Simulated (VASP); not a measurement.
# ScTe (P6_3/mmc) in VASP: a series of runs, part 3 of 3

VASP 6.6.1.

## Step 5: Single point, PBE

File INCAR:

```
SYSTEM = ScTe
  PREC = Accurate
  ENCUT = 520
  EDIFF = 1E-6
  ISMEAR = 0
  SIGMA = 0.014
  LREAL = .False.
  LASPH = .True.
  NELM = 60
  ALGO = Normal
  ISIF = 2
  LWAVE = .False.
  LCHARG = .False.
  GGA = PE
```

File KPOINTS:

```
Automatic mesh
0
Gamma
  8 8 2
  0 0 0
```

File POSCAR:

```
ScTe
1.0
    4.0969000000      0.0000000000      0.0000000000
   -2.0484500000      3.5480194768      0.0000000000
    0.0000000000      0.0000000000     13.6020000000
Te Sc
4 4
Direct
    0.0000000000      0.0000000000      0.5000000000
    0.0000000000      0.0000000000      0.0000000000
    0.6666666667      0.3333333333      0.7500000000
    0.3333333333      0.6666666667      0.2500000000
    0.6666666667      0.3333333333      0.3817000000
    0.3333333333      0.6666666667      0.8817000000
    0.6666666667      0.3333333333      0.1183000000
    0.3333333333      0.6666666667      0.6183000000
```

Potentials or basis: VASP PAW PBE potentials, release 64 (Te, Sc_sv).

Run with:

```console
> cat potpaw_PBE.64/Te/POTCAR potpaw_PBE.64/Sc_sv/POTCAR > POTCAR
> mpirun -np 1 vasp_std > vasp.out
```

OUTCAR:

```text
SYSTEM = ScTe
   PREC = Accurate
   ENCUT = 520
   EDIFF = 1E-6
   ISMEAR = 0
   LREAL = .False.
   LASPH = .True.
   NELM = 60
   ISIF = 2
   GGA = PE

 ion  position               nearest neighbor table
   1  0.000  0.000  0.500-   5 2.86   8 2.86   5 2.86   8 2.86   5 2.86   8 2.86
   2  0.000  0.000  0.000-   6 2.86   7 2.86   7 2.86   6 2.86   7 2.86   6 2.86
   3  0.667  0.333  0.750-   6 2.97   8 2.97   6 2.97   8 2.97   6 2.97   8 2.97
   4  0.333  0.667  0.250-   5 2.97   7 2.97   5 2.97   7 2.97   5 2.97   7 2.97
   5  0.667  0.333  0.382-   1 2.86   1 2.86   1 2.86   4 2.97   4 2.97   4 2.97
   6  0.333  0.667  0.882-   2 2.86   2 2.86   2 2.86   3 2.97   3 2.97   3 2.97
   7  0.667  0.333  0.118-   2 2.86   2 2.86   2 2.86   4 2.97   4 2.97   4 2.97
   8  0.333  0.667  0.618-   1 2.86   1 2.86   1 2.86   3 2.97   3 2.97   3 2.97

  LATTYP: Found a hexagonal cell.
 ALAT       =     4.0969000000
 C/A-ratio  =     3.3200712734

  Lattice vectors:

 A1 = (   4.0969000000,   0.0000000000,   0.0000000000)
 A2 = (  -2.0484500000,   3.5480194768,   0.0000000000)
 A3 = (   0.0000000000,   0.0000000000,  13.6020000000)

Analysis of symmetry for initial positions (statically):
=====================================================================
 Subroutine PRICEL returns:
 Original cell was already a primitive cell.

 Routine SETGRP: Setting up the symmetry group for a
 hexagonal supercell.

 Subroutine GETGRP returns: Found 24 space group operations
 (whereof 12 operations were pure point group operations)
 out of a pool of 24 trial point group operations.

The static configuration has the point symmetry D_3d.
 The point group associated with its full space group is D_6h.

Analysis of symmetry for dynamics (positions and initial velocities):
=====================================================================
 Subroutine PRICEL returns:
 Original cell was already a primitive cell.

 Routine SETGRP: Setting up the symmetry group for a
[... 139 lines left out ...]
   GGA     = PE    functional components
   LHFCALC =     F    Hartree Fock is set to
   AEXX    =    0.0000 exact exchange contribution
   IVDW    =     0    specifies the selected vdW correction
   LEPSILON=     F    determine dielectric tensor
   LRPA    =     F    only Hartree local field effects (RPA)
 non-spin polarized calculation
 Gauss-broadening in eV      SIGMA  =   0.01
  energy-cutoff  :      520.00
  volume of cell :      197.72
 maximum number of plane-waves:      5373
   NGX = 15   NGY = 15   NGZ = 51

 number of electron      67.9999998 magnetization

 Free energy of the ion-electron system (eV)
  ---------------------------------------------------
  ext. energy  EPLUGINS =         0.00000000
  ---------------------------------------------------
  free energy    TOTEN  =       -46.74348868 eV

  energy without entropy =      -46.74304129  energy(sigma->0) =      -46.74326498

 E-fermi :   7.5238     XC(G=0): -10.1262

 val. band max:        7.5169375455   @ k =   0.1250   0.1250   0.0000
 cond. band min:       7.5387929892   @ k =   0.1250  -0.0000   0.0000
 fundamental gap:      0.0218554437
 Fermi energy:         7.5237864596

 k-point     1 :       0.0000    0.0000    0.0000
  band No.  band energies     occupation
      1     -42.8796      2.00000
      2     -42.8771      2.00000
      3     -42.8763      2.00000
      4     -42.8738      2.00000
      5     -21.5575      2.00000
      6     -21.5551      2.00000
[... 849 lines left out ...]
     39       8.8001      0.00000
     40       8.8558      0.00000

------------------------ aborting loop because EDIFF is reached ----------------------------------------

  FORCE on cell =-STRESS in cart. coord.  units (eV):
  Direction    XX          YY          ZZ          XY          YZ          ZX
  --------------------------------------------------------------------------------------
  -------------------------------------------------------------------------------------
  Total        2.6337378      2.6337378      3.2129304      0.0000000     -0.0000000      0.0000000
  in kB       21.3421905     21.3421905     26.0356111      0.0000000     -0.0000000      0.0000000
  external PRESSURE =      22.9066640 kB  Pullay stress =       0.0000000 kB

 VOLUME and BASIS-vectors are now :
 -----------------------------------------------------------------------------
  energy-cutoff  :      520.00
  volume of cell :      197.72
      direct lattice vectors                 reciprocal lattice vectors
     4.096900000  0.000000000  0.000000000     0.244086993  0.140923691  0.000000000
    -2.048450000  3.548019477  0.000000000     0.000000000  0.281847382  0.000000000
     0.000000000  0.000000000 13.602000000     0.000000000  0.000000000  0.073518600

 POSITION                                       TOTAL-FORCE (eV/Angst)
 -----------------------------------------------------------------------------------
      0.00000      0.00000      6.80100         0.000000     -0.000000     -0.000000
      0.00000      0.00000      0.00000         0.000000     -0.000000     -0.000000
      2.04845      1.18267     10.20150         0.000000     -0.000000     -0.000000
     -0.00000      2.36535      3.40050        -0.000000     -0.000000     -0.000000
      2.04845      1.18267      5.19188         0.000000      0.000000      0.001146
     -0.00000      2.36535     11.99288        -0.000000     -0.000000      0.001146
      2.04845      1.18267      1.60912         0.000000      0.000000     -0.001146
     -0.00000      2.36535      8.41012        -0.000000     -0.000000     -0.001146
 -----------------------------------------------------------------------------------
    total drift:                                0.000000     -0.000000      0.000000

  FREE ENERGIE OF THE ION-ELECTRON SYSTEM (eV)
  ---------------------------------------------------
  free  energy   TOTEN  =       -46.7434886769 eV

  energy  without entropy=      -46.7430412914  energy(sigma->0) =      -46.74326498
```

OSZICAR:

```text
N       E                     dE             d eps       ncg     rms          rms(c)
DAV:   1     0.117536639886E+04    0.11754E+04   -0.28509E+04  1600   0.161E+03
DAV:   2     0.116373330223E+03   -0.10590E+04   -0.10493E+04  2416   0.692E+02
DAV:   3    -0.398557836922E+02   -0.15623E+03   -0.15376E+03  2720   0.303E+02
DAV:   4    -0.503024780102E+02   -0.10447E+02   -0.10376E+02  2552   0.738E+01
DAV:   5    -0.506629163744E+02   -0.36044E+00   -0.36000E+00  2560   0.169E+01    0.147E+01
DAV:   6    -0.468276908822E+02    0.38352E+01   -0.17147E+01  2392   0.292E+01    0.605E+00
DAV:   7    -0.467620246379E+02    0.65666E-01   -0.66541E-01  2672   0.552E+00    0.283E+00
DAV:   8    -0.467444506630E+02    0.17574E-01   -0.95181E-02  2464   0.258E+00    0.590E-01
DAV:   9    -0.467436487942E+02    0.80187E-03   -0.29280E-02  2536   0.130E+00    0.247E-01
DAV:  10    -0.467435553149E+02    0.93479E-04   -0.68449E-03  2400   0.635E-01    0.147E-01
DAV:  11    -0.467434834228E+02    0.71892E-04   -0.81226E-04  2528   0.231E-01    0.167E-02
DAV:  12    -0.467434865066E+02   -0.30839E-05   -0.79461E-05  2768   0.630E-02    0.128E-02
DAV:  13    -0.467434879680E+02   -0.14614E-05   -0.11509E-05  1936   0.244E-02    0.915E-03
DAV:  14    -0.467434886769E+02   -0.70886E-06   -0.48640E-06  1640   0.189E-02
   1 F= -.46743489E+02 E0= -.46743265E+02  d E =-.447385E-03
```

stdout:

```text
POSCAR found type information on POSCAR TeSc
 POSCAR found :  2 types and       8 ions
 scaLAPACK will be used
 LDA part: xc-table for (Slater+PW92), standard interpolation
 POSCAR, INCAR and KPOINTS ok, starting setup
 FFT: planning ... GRIDC
 FFT: planning ... GRID_SOFT
 FFT: planning ... GRID
 WAVECAR not read
 entering main loop
```

Run time: 1.9 min. Hardware: 1 thread of Intel Xeon 6975P-C (Granite Rapids), shared host; peak memory 0.36 GiB.

Results:

```
Free energy            : -46.7435 eV
Pressure               : 2.3 GPa
Band gap on the k mesh : none (metal or under the smearing width)
```

## Step 6: Summary

```csv
task,potentials or basis,cell,cutoff (eV),smearing,gap on the mesh (eV),pressure (GPa)
single point,"VASP PAW PBE potentials, release 64 (Te, Sc_sv)",as given,520,gaussian 0.015 eV,none,2.3
relaxation of cell and atoms,"VASP PAW PBE potentials, release 54 (Te, Sc_sv)",relaxed,600,fermi-dirac 0.05 eV,none,0.0
single point,"VASP PAW PBE potentials, release 64 (Te, Sc_sv)",as given,520,gaussian 0.012 eV,none,2.3
single point,"VASP PAW PBE potentials, release 64 (Te, Sc_sv)",as given,520,gaussian 0.014 eV,none,2.3
```

Alike in all rows: level PBE; no spin polarisation; k mesh 8 × 8 × 2.

Total energies depend on the potentials used, so only differences within one code and one set of settings carry meaning.
